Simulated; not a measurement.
An input (plane waves, PAW) for EuAl₂Ge₂ that has something wrong with it:

```yaml
crystal:
  lattice:
    - [4.257848550716, 2.886732506095e-11, 0.0]
    - [-2.128924275383, 3.687405010372, 0.0]
    - [0.0, 0.0, 7.1176491273]
  atoms:
    - { symbol: Eu, position: [0.0, 0.0, 0.0], spin: 7.0 }
    - { symbol: Al, position: [0.3333333333333, 0.6666666666667, 0.6318224633] }
    - { symbol: Al, position: [0.6666666666667, 0.3333333333333, 0.3681775367] }
    - { symbol: Ge, position: [0.3333333333333, 0.6666666666667, 0.2628598747] }
    - { symbol: Ge, position: [0.6666666666667, 0.3333333333333, 0.7371401253] }
basis:
  ecutwfc: 420
  ecutrho_ratio: 4
kpoints:
  mp_grid: { grid: [8, 8, 4] }
hamiltonian:
  xc: pbe
scf:
  occupations: { method: gaussian, width: 0.05 }
  convergence: { dr2_threshold: -1.0e-06 }
  max_iter: 60
output:
  forces: true
  stress: true
magnetization:
  spin_polarized: true
```

Launched as:
```sh
dft run input.yaml --threads 4 --pin off --max-ram 7168MiB --backend cpu --events-out ev --progress --plain --runs-dir out
```

Task: What is wrong with it?

Result: A threshold that can't be met. Against the sound input: scf.convergence.dr2_threshold: -1e-06 (the cap on iterations is only a precaution).

What the program printed:

```
Error: invalid value for `scf.convergence.dr2_threshold`: must be finite and > 0; got -0.000001 eV
```

The input was refused before any iteration. Run time: 0.02 s on 4 threads of Arm Neoverse V2, on a shared host, peak memory 0.03 GiB. The run before the change (PBE, 420 eV, 8×8×4 mesh) gave:

```tsv
run	P (GPa)	gap on the mesh (eV)	cell moment (μB)	largest force component (eV/Å)
sound	0.0	metal	6.86	0.005
```

The two runs also differ in their start: the sound one had the moments 7.38, 0.00, 0.00, 0.00, 0.00 μB typed, and went on from the state of an earlier run.

The chain of runs began from a measured cell (COD), expanded in volume.

Of that run: Without a U the 4f levels of Eu lie too near the Fermi level, so their share of the states there, and what hangs on it, is overstated. The run wasn't fully tested for a lower electronic state.
